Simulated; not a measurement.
All numbers below come from DFT PBE, scalar-relativistic, plane waves, PAW. All cells share a 420 eV cutoff and Γ-centred k meshes spaced at most about 0.3 Å⁻¹ (about 0.25 or finer for metals, 2π included). No spin polarisation.

All energies are static (0 K, no zero-point motion).

Two relaxed structures of BaGe3:

A. Space group I4/mmm (No. 139), tetragonal, a = 4.664 Å, c = 9.244 Å. Ba is surrounded by 12 Ge at 3.28–3.30 Å; Ge on a site of symmetry 4/mmm has 8 Ge at 3.28 Å and 4 Ba at 3.30 Å; Ge on a site of symmetry -4m2 is surrounded by 4 Ba at 3.28 Å and 8 Ge at 3.28–3.30 Å.

B. Space group Pm-3m (No. 221), cubic, a = 4.639 Å. Ba is surrounded by 12 Ge at 3.28 Å; around Ge lie 4 Ba at 3.28 Å and 8 Ge at 3.28 Å.

Problem. Which arrangement of the elements on these sites is preferred, and by what margin?

Solution. B is lower, by 58 meV/atom. The two share one framework of sites and differ in which element sits where. A has the TiAl3 (D0_22) type, space group I4/mmm (No. 139), 25.1 Å³/atom and no gap on its mesh; B has the Cu3Au (L1_2) type, space group Pm-3m (No. 221), 25.0 Å³/atom and no gap. Counting Ge atoms around Ba (those within 1.25 times the shortest such distance or 1.15 times the sum of covalent radii), A and B both have Ba 12. Both come from invented guesses. The lowest form computed isn't among them: it has the Ni3Sn (D0_19) type, space group P6_3/mmc (No. 194), 25.9 Å³/atom, is reached from a Materials Project cell and lies 0.33 eV/atom below the best shown.

Cells relaxed within their symmetry can be saddle points.
